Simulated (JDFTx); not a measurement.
# Si (Fd-3m) in JDFTx: notebook

Runs on Si. Level: RPBE. Tasks: equation of state.

All numbers are computed with JDFTx 1.7.0 (patched build); they aren't measurements. Logs are shortened: lines on timing, memory, paths and dates and some standing lists are left out, and cuts for length are marked. The log counts tension as positive stress, the text compression.

### Step 1. Starting point

It takes space group Fd-3m (No. 227, cubic). The conventional cell has a = 5.444 Å, b = 5.444 Å, c = 5.444 Å, α = 90.00°, β = 90.00°, γ = 90.00°. Si (site symmetry -43m) has 4 Si at 2.36 Å as nearest neighbours.

### Step 2. Equation of state, RPBE, 18.95 Å³/atom (volume scaled by 0.94)

Si.in reads:

```
lattice Face-Centered Cubic 10.0771067135
coords-type Lattice
ion Si     0.5000000000     0.5000000000     0.5000000000 1
ion Si     0.7500000000     0.7500000000     0.7500000000 1

ion-species pseudo/Si.upf
elec-cutoff 18 144
elec-ex-corr gga-x-rpbe gga-c-pbe
kpoint-folding 8 8 8
elec-smearing Fermi 0.0018374661
elec-n-bands 9
electronic-SCF nIterations 100 energyDiffThreshold 1e-09
electronic-minimize nIterations 30 energyDiffThreshold 1e-7
forces-output-coords Cartesian

dump-name run.$VAR
dump End Ecomponents EigStats BandEigs Kpoints Forces Stress
```

Potentials or basis: PseudoDojo-SR-PBE-0.5-standard.

Command:

```bash
jdftx -c 1 -i Si.in -o Si.out
```

Output:

```text
*************** JDFTx 1.7.0 (patched build) ***************

Input parsed successfully to the following command list (including defaults):
[... the input with its defaults ...]

---------- Setting up symmetries ----------

Found 48 point-group symmetries of the bravais lattice
Found 48 space-group symmetries with basis
Applied RMS atom displacement 0 bohrs to make symmetries exact.

---------- Initializing the Grid ----------
R =
[            0      5.03855      5.03855  ]
[      5.03855            0      5.03855  ]
[      5.03855      5.03855            0  ]
unit cell volume = 255.828
G =
[  -0.623511   0.623511   0.623511  ]
[   0.623511  -0.623511   0.623511  ]
[   0.623511   0.623511  -0.623511  ]
Minimum fftbox size, Smin = [  40  40  40  ]
Chosen fftbox size, S = [  40  40  40  ]

---------- Initializing tighter grid for wavefunction operations ----------
R =
[            0      5.03855      5.03855  ]
[      5.03855            0      5.03855  ]
[      5.03855      5.03855            0  ]
unit cell volume = 255.828
G =
[  -0.623511   0.623511   0.623511  ]
[   0.623511  -0.623511   0.623511  ]
[   0.623511   0.623511  -0.623511  ]
Minimum fftbox size, Smin = [  28  28  28  ]
Chosen fftbox size, S = [  28  28  28  ]

---------- Exchange Correlation functional ----------
Initialized LibXC exchange functional 'Hammer, Hansen, and Norskov'
Initialized LibXC correlation functional 'Perdew, Burke & Ernzerhof'

---------- Setting up pseudopotentials ----------
Width of ionic core gaussian charges (only for fluid interactions / plotting) set to 0

Reading pseudopotential file 'pseudo/Si.upf':
  'Si' pseudopotential, 'PBE' functional
  Generated using ONCVPSP code by D. R. Hamann
  4 valence electrons, 2 orbitals, 6 projectors, 1001 radial grid points, with lMax = 2
    3S    l: 0   occupation:  2.0   eigenvalue: -0.397365
    3P    l: 1   occupation:  2.0   eigenvalue: -0.149981
  Core radius for overlap checks: 1.86 bohrs.

Initialized 1 species with 2 total atoms.

Folded 1 k-points by 8x8x8 to 512 k-points.

---------- Setting up k-points, bands, fillings ----------
Reduced to 29 k-points under symmetry.
Computing the number of bands and number of electrons
Calculating initial fillings.
nElectrons:   8.000000   nBands: 9   nStates: 29

----- Setting up reduced wavefunction bases (one per k-point) -----
average nbasis = 932.986 , ideal nbasis = 933.148

---------- Setting up ewald sum ----------
Optimum gaussian width for ewald sums = 2.288424 bohr.
Real space sum over 1331 unit cells with max indices [  5  5  5  ]
Reciprocal space sum over 2197 terms with max indices [  6  6  6  ]

---------- Allocating electronic variables ----------
Initializing wave functions:  linear combination of atomic orbitals
Note: number of bands (9) exceeds available atomic orbitals (8)
Si pseudo-atom occupations:   s ( 2 )  p ( 2 )
	FillingsUpdate:  mu: +0.286007718  nElectrons: 8.000000
LCAOMinimize: Iter:   0  F: -7.8362557533113515  |grad|_K:  1.105e-04  alpha:  1.000e+00
	FillingsUpdate:  mu: +0.285868309  nElectrons: 8.000000
LCAOMinimize: Iter:   1  F: -7.8362695125164654  |grad|_K:  2.618e-06  alpha:  9.593e-01  linmin: -6.490e-03  cgtest:  1.338e-02
	FillingsUpdate:  mu: +0.285870931  nElectrons: 8.000000
LCAOMinimize: Iter:   2  F: -7.8362695205444428  |grad|_K:  3.648e-08  alpha:  9.970e-01  linmin: -3.094e-03  cgtest: -1.615e-03
	FillingsUpdate:  mu: +0.285870888  nElectrons: 8.000000
LCAOMinimize: Iter:   3  F: -7.8362695205459332  |grad|_K:  5.008e-10  alpha:  9.588e-01  linmin: -1.179e-01  cgtest:  2.296e-01
LCAOMinimize: Encountered beta<0, resetting CG.
LCAOMinimize: Converged (|Delta F|<1.000000e-06 for 2 iters).

-------- Electronic minimization -----------
Will mix electronic density at each iteration.
	FillingsUpdate:  mu: +0.285870888  nElectrons: 8.000000
	FillingsUpdate:  mu: +0.250383751  nElectrons: 8.000000
SCF: Cycle:  0   F: -7.903215576574319   dF: -6.695e-02   |Residual|: 6.632e-02   |deigs|: 1.464e-01
	FillingsUpdate:  mu: +0.253605972  nElectrons: 8.000000
SCF: Cycle:  1   F: -7.904826685568146   dF: -1.611e-03   |Residual|: 3.966e-02   |deigs|: 1.135e-02
	FillingsUpdate:  mu: +0.260652405  nElectrons: 8.000000
SCF: Cycle:  2   F: -7.905226791841198   dF: -4.001e-04   |Residual|: 7.203e-03   |deigs|: 6.952e-03
	FillingsUpdate:  mu: +0.259847499  nElectrons: 8.000000
SCF: Cycle:  3   F: -7.905240903216767   dF: -1.411e-05   |Residual|: 3.366e-03   |deigs|: 1.938e-03
	FillingsUpdate:  mu: +0.260828773  nElectrons: 8.000000
SCF: Cycle:  4   F: -7.905248840657491   dF: -7.937e-06   |Residual|: 3.821e-04   |deigs|: 9.418e-04
	FillingsUpdate:  mu: +0.260994575  nElectrons: 8.000000
SCF: Cycle:  5   F: -7.905249229892756   dF: -3.892e-07   |Residual|: 2.758e-04   |deigs|: 2.489e-04
	FillingsUpdate:  mu: +0.260951949  nElectrons: 8.000000
SCF: Cycle:  6   F: -7.905249317616666   dF: -8.772e-08   |Residual|: 1.152e-05   |deigs|: 1.756e-04
	FillingsUpdate:  mu: +0.260950524  nElectrons: 8.000000
SCF: Cycle:  7   F: -7.905249339908663   dF: -2.229e-08   |Residual|: 3.808e-06   |deigs|: 1.267e-04
	FillingsUpdate:  mu: +0.260950700  nElectrons: 8.000000
SCF: Cycle:  8   F: -7.905249347379748   dF: -7.471e-09   |Residual|: 2.149e-06   |deigs|: 1.148e-04
	FillingsUpdate:  mu: +0.260949900  nElectrons: 8.000000
SCF: Cycle:  9   F: -7.905249349763568   dF: -2.384e-09   |Residual|: 1.945e-06   |deigs|: 1.571e-04
	FillingsUpdate:  mu: +0.260950436  nElectrons: 8.000000
SCF: Cycle: 10   F: -7.905249350642081   dF: -8.785e-10   |Residual|: 1.044e-06   |deigs|: 8.517e-05
	FillingsUpdate:  mu: +0.260950223  nElectrons: 8.000000
SCF: Cycle: 11   F: -7.905249350991212   dF: -3.491e-10   |Residual|: 3.252e-07   |deigs|: 1.436e-04
SCF: Converged (|Delta E|<1.000000e-09 for 2 iters).

Setting wave functions to eigenvectors of Hamiltonian

# Stress tensor in Cartesian coordinates [Eh/a0^3]:
[ -0.000287297            0            0  ]
[            0 -0.000287297            0  ]
[            0            0 -0.000287297  ]

# Ionic positions in lattice coordinates:
ion Si   0.500000000000000   0.500000000000000   0.500000000000000 1
ion Si   0.750000000000000   0.750000000000000   0.750000000000000 1

# Forces in Cartesian coordinates:
force Si   0.000000000000000  -0.000000000000000   0.000000000000000 1
force Si  -0.000000000000000   0.000000000000000   0.000000000000000 1

# Energy components:
   Eewald =       -8.5529280533275642
       EH =        0.5310103886913077
     Eloc =       -1.6316628200562631
      Enl =        1.1717542312993916
      Exc =       -3.1297343307528225
 Exc_core =        0.5581003944582680
       KE =        3.1482122172377895
-------------------------------------
     Etot =       -7.9052479724498941
       TS =        0.0000013785413175
-------------------------------------
        F =       -7.9052493509912116

IonicMinimize: Iter:   0  F: -7.905249350991212  |grad|_K:        nan
IonicMinimize: None of the convergence criteria satisfied after 0 iterations.

#--- Lowdin population analysis ---
# oxidation-state Si +0.038 +0.038

Dumping 'run.eigStats' ...
	eMin: -0.202175 at state 0 ( [ +0.000000 +0.000000 +0.000000 ] spin 0 )
	HOMO: +0.251000 at state 0 ( [ +0.000000 +0.000000 +0.000000 ] spin 0 )
	mu  : +0.260950
	LUMO: +0.272483 at state 17 ( [ +0.000000 +0.375000 +0.375000 ] spin 0 )
	eMax: +0.685879 at state 4 ( [ +0.000000 +0.000000 +0.500000 ] spin 0 )
	HOMO-LUMO gap: +0.021483
	Optical gap  : +0.094931 at state 0 ( [ +0.000000 +0.000000 +0.000000 ] spin 0 )
Done!
```

Wall time 11 s (1 thread of Arm Neoverse V2, shared host); peak memory 0.06 GiB.

What came out:

```yaml
Free_energy: -215.1128 eV
Pressure: 8.5 GPa
Band_gap_on_the_k_mesh: 0.58 eV, indirect (least direct gap 2.58 eV)
```

Caveat: the potentials were made for another functional, which shifts forces and pressure.

### Step 3. Equation of state, RPBE, 19.36 Å³/atom (volume scaled by 0.96)

Changes to Si.in since step 2:

```diff
@@ -1,2 +1,2 @@
-lattice Face-Centered Cubic 10.0771067135
+lattice Face-Centered Cubic 10.1480745919
 coords-type Lattice
@@ -16,2 +16,2 @@
 dump-name run.$VAR
-dump End Ecomponents EigStats BandEigs Kpoints Forces Stress
+dump End Ecomponents EigStats BandEigs Kpoints Forces Stress ElecDensity Dtot KEdensity
```

Potentials or basis: PseudoDojo-SR-PBE-0.5-standard.

Command:

```bash
jdftx -c 1 -i Si.in -o Si.out
```

It took 12 s on 1 thread of Arm Neoverse V2, shared host; peak memory 0.06 GiB.

Results (log left out):

| Quantity | Value |
| --- | --- |
| Free energy | -215.1492 eV |
| Pressure | 6.0 GPa |
| Band gap on the k mesh | 0.62 eV, indirect (least direct gap 2.58 eV) |

Caveat: the potentials were made for another functional, which shifts forces and pressure.

### Step 4. Equation of state, RPBE, 19.76 Å³/atom (volume scaled by 0.98)

Changes to Si.in since step 3:

```diff
@@ -1,2 +1,2 @@
-lattice Face-Centered Cubic 10.1480745919
+lattice Face-Centered Cubic 10.2180635246
 coords-type Lattice
```

Command:

```bash
jdftx -c 1 -i Si.in -o Si.out
```

It took 12 s on 1 thread of Arm Neoverse V2, shared host; peak memory 0.06 GiB.

The run converged. Its results:

| Item | Value |
| --- | --- |
| Free energy | -215.1740 eV |
| Pressure | 3.8 GPa |
| Band gap on the k mesh | 0.66 eV, indirect (least direct gap 2.57 eV) |

Caveat: the potentials were made for another functional, which shifts forces and pressure.

### Step 5. Equation of state, RPBE, 20.16 Å³/atom

Changes to Si.in since step 4:

```diff
@@ -1,2 +1,2 @@
-lattice Face-Centered Cubic 10.2180635246
+lattice Face-Centered Cubic 10.2871065889
 coords-type Lattice
```

Command:

```bash
jdftx -c 1 -i Si.in -o Si.out
```

Run time: 12 s. Hardware: 1 thread of Arm Neoverse V2, shared host; peak memory 0.06 GiB.

It converged, with:

- Free energy: -215.1883 eV
- Pressure: 1.9 GPa
- Band gap on the k mesh: 0.70 eV, indirect (least direct gap 2.56 eV)

Caveat: the potentials were made for another functional, which shifts forces and pressure.

### Step 6. Equation of state, RPBE, 20.57 Å³/atom (volume scaled by 1.02)

Changes to Si.in since step 5:

```diff
@@ -1,2 +1,2 @@
-lattice Face-Centered Cubic 10.2871065889
+lattice Face-Centered Cubic 10.3552351082
 coords-type Lattice
```

Potentials or basis: PseudoDojo-SR-PBE-0.5-standard.

Command:

```bash
jdftx -c 1 -i Si.in -o Si.out
```

It took 12 s on 1 thread of Arm Neoverse V2, shared host; peak memory 0.06 GiB.

It converged, with:

- Free energy: -215.1932 eV
- Pressure: 0.1 GPa
- Band gap on the k mesh: 0.73 eV, indirect (least direct gap 2.55 eV)

Caveat: the potentials were made for another functional, which shifts forces and pressure.

### Step 7. Equation of state, RPBE, 20.97 Å³/atom (volume scaled by 1.04)

Changes to Si.in since step 6:

```diff
@@ -1,2 +1,2 @@
-lattice Face-Centered Cubic 10.3552351082
+lattice Face-Centered Cubic 10.4224787787
 coords-type Lattice
```

Command:

```bash
jdftx -c 1 -i Si.in -o Si.out
```

Run time: 12 s. Hardware: 1 thread of Arm Neoverse V2, shared host; peak memory 0.06 GiB.

Results (log left out):

- Free energy: -215.1895 eV
- Pressure: -1.5 GPa
- Band gap on the k mesh: 0.76 eV, indirect (least direct gap 2.55 eV)

Caveat: the potentials were made for another functional, which shifts forces and pressure.

### Step 8. Equation of state, RPBE, 21.37 Å³/atom (volume scaled by 1.06)

Changes to Si.in since step 7:

```diff
@@ -1,2 +1,2 @@
-lattice Face-Centered Cubic 10.4224787787
+lattice Face-Centered Cubic 10.4888657838
 coords-type Lattice
```

Command:

```bash
jdftx -c 1 -i Si.in -o Si.out
```

Run time: 13 s. Hardware: 1 thread of Arm Neoverse V2, shared host; peak memory 0.07 GiB.

The run converged. Its results:

```
Free energy            : -215.1782 eV
Pressure               : -3.0 GPa
Band gap on the k mesh : 0.79 eV, indirect (least direct gap 2.49 eV)
```

Caveat: the potentials were made for another functional, which shifts forces and pressure.

### Step 9. Equation of state, RPBE

Potentials or basis: PseudoDojo-SR-PBE-0.5-standard.

No new run: the results of the series are fitted here.

What came out:

```yaml
Equilibrium_volume: 20.59 Å³/atom
Bulk_modulus: 86 GPa
Pressure_derivative_of_the_bulk_modulus: 4.3
```

Energy against volume, from the lowest point:
| volume (Å³/atom) | energy (meV/atom) |
| --- | --- |
| 18.955 | 40.19 |
| 19.358 | 21.98 |
| 19.761 | 9.58 |
| 20.165 | 2.42 |
| 20.568 | 0.00 |
| 20.971 | 1.83 |
| 21.375 | 7.50 |

Caveat: the potentials were made for another functional, which shifts forces and pressure.
